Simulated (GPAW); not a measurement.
Runs of GPAW 26.7.0 on BW2. The structure is tetragonal, space group I4/mcm (No. 140). Conventional cell: a = 5.568 Å, b = 5.568 Å, c = 4.744 Å, α = 90.00°, β = 90.00°, γ = 90.00°. W (site symmetry m2m) is surrounded by 4 B at 2.38 Å and 3 W at 2.66 to 2.69 Å. B (site symmetry 422) has 2 B at 2.37 Å and 8 W at 2.38 Å as nearest neighbours. 

```csv
level,potentials or basis,eigensolver,pressure (GPa),largest force (eV/Å)
RPBE,"the program's PAW data sets (release 1.2.1) made for this functional, pw",-,8.8,0.17
PBEsol,"PAW data sets generated in the run's folder for this functional, pw",-,-3.9,0.15
BLYP,"PAW data sets generated in the run's folder for this functional, pw",davidson,(b),(c)
PBE,"GPAW PAW data sets (gpaw-data 1.2.1), pw",-,4.3,0.15
LDA,"the program's PAW data sets (release 1.2.1) made for this functional, pw",-,-10.5,(a)
revPBE,"the program's PAW data sets (release 1.2.1) made for this functional, pw",-,7.6,0.17
```

Alike in all rows: task band structure; no spin polarisation; cell as given; k mesh 5 × 5 × 5; cutoff (eV) 800; smearing fermi-dirac 0.05 eV.

Question: Estimate the missing entries.

Answer: (a) 0.11; (b) 13.8; (c) 0.07.

Wall-clock times with 6 atoms in the input: BLYP band structure, 6 min; RPBE band structure, 6.5 min; PBE band structure, 6.6 min; revPBE band structure, 6.7 min; PBEsol band structure, 6.7 min; LDA band structure, 6.8 min. They ran on one thread of Arm Neoverse V1. This isn't a like-for-like benchmark. The hosts were shared with other jobs, which can slow a run.
